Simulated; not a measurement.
BaAs2Ru2:

```xyz
5
Lattice="-2.0856 2.0856 6.2125 2.0856 -2.0856 6.2125 2.0856 2.0856 -6.2125" Properties=species:S:1:pos:R:3 pbc="T T T"
Ba    0.0000    0.0000    0.0000
Ru    2.0856    0.0000    3.1062
Ru    0.0000    2.0856    3.1062
As    0.0000    0.0000    4.3317
As    0.0000    0.0000    8.0932
```

The cell is a database's computed one.

Base run:

| Item | Value |
| --- | --- |
| Program | unnamed code |
| Functional | LDA |
| Potentials or basis | built-in PAW |
| Cutoff | 420 eV |
| Density cutoff | 1680 eV |
| k mesh | 7 × 7 × 7 |
| Occupations | fermi-dirac, width 0.05 eV |
| Spin | spin-orbit coupling, no magnetisation |

Its results: band gap on the k mesh none (metal or under the smearing width); pressure -5.7 GPa; largest force 0.172 eV/Å.

Q: The run is repeated on the same cell with these changes: functional from LDA to PBEsol. What comes out?

A: Band gap on the k mesh none (metal or under the smearing width); pressure -3.0 GPa; largest force 0.056 eV/Å.

PBEsol binds less tightly than LDA, so the same cell stands under more pressure.

Caveats: the PAW data sets come from PBE, with cores solved anew for the run's functional, which leaves a small shift of forces and pressure.

Not every run made on this cell is shown here.

Wall times with 5 atoms in the input: PBEsol band structure with spin-orbit coupling, 78 s; LDA band structure with spin-orbit coupling, 78 s. They ran on 2 threads of AMD EPYC 9R45 (Zen 5). Each time covers all that its run computed. The hosts were shared with other jobs. The program was a development build.
